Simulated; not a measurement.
KAlH₄ and a variant

Base: a computed structure from the Materials Project (it need not be an observed phase), ions relaxed with PBE at fixed cell.

```
CELL_PARAMETERS angstrom
8.76807 0.00000 0.00000
0.00000 5.72013 0.00000
0.00000 0.00000 7.27133
ATOMIC_POSITIONS crystal
K 0.82420 0.75000 0.83519
K 0.17580 0.25000 0.16481
K 0.67580 0.25000 0.33519
K 0.32420 0.75000 0.66481
Al 0.57025 0.25000 0.82056
Al 0.42975 0.75000 0.17944
Al 0.92975 0.75000 0.32056
Al 0.07025 0.25000 0.67944
H 0.92014 0.97990 0.18765
H 0.07986 0.47990 0.81235
H 0.57986 0.02010 0.68765
H 0.42014 0.52010 0.31235
H 0.07986 0.02010 0.81235
H 0.92014 0.52010 0.18765
H 0.42014 0.97990 0.31235
H 0.57986 0.47990 0.68765
H 0.71783 0.25000 0.95696
H 0.28217 0.75000 0.04304
H 0.78217 0.75000 0.45696
H 0.21783 0.25000 0.54304
H 0.08995 0.75000 0.43331
H 0.91005 0.25000 0.56669
H 0.41005 0.25000 0.93331
H 0.58995 0.75000 0.06669
```

Sites (sets of like atoms) are named by element and the number of their first atom in this list.

Computed with an electronic-structure code: DFT, PBE, plane waves and PAW, scalar-relativistic, 420 eV cutoff, Γ-centred 3×5×4 k-points, Fermi–Dirac smearing 0.02 eV.

**Question.** Variant: atom 10 (H) moved by 0.05 Å along (-0.048, 0.012, 0.008) Å. What happens to the gradients (10²¹ V/m²)?

**Answer.** 

```tsv
site	atoms	V_zz base	η base	V_zz variant	η variant
K1	1	-0.60	0.64	-0.62	0.54
K2	2	-0.60	0.64	-0.61	0.57
K3	3	-0.60	0.64	-0.60	0.65
K4	4	-0.60	0.64	-0.60	0.71
Al5	5	-0.38	0.66	-0.37	0.66
Al6	6	-0.38	0.66	-0.38	0.66
Al7	7	-0.38	0.66	-0.37	0.66
Al8	8	-0.38	0.66	-0.47	0.84
H10	10	0.85	0.04	0.81	0.05
H13	13	0.85	0.04	0.85	0.04
H17	17, 18, 19	0.87	0.03	0.87	0.03
H20	20	0.87	0.03	0.87	0.03
H21	21, 23, 24	0.99	0.00	0.99	0.00
H22	22	0.99	0.00	0.99	0.00
```

The largest change of V_zz is on Al8, from -0.38 to -0.47. In per cent, |V_zz| changes by 0 to +4 on K, -4 to 0 on H (all sites that start above 0.5). Where |V_zz| stays above 0.1, η moves most on Al8, from 0.66 to 0.84. The table leaves out 1 of the 15 sites, with |V_zz| up to 0.86; their tensors move by 0.01 at most along any direction. The statements above cover all sites. The number of symmetry-distinct sites goes from 5 to 24.

Of two timed runs behind this (inputs of 24 atoms), the shorter took 55 s of wall time and the longer 88 s, on one thread of Arm Neoverse V1. Launch command: `dft run input.yaml --threads 1 --pin off --max-ram 3072MiB --backend cpu --events-out ev --progress --plain --runs-dir out`. The hosts were shared with other jobs. The program was a development build.
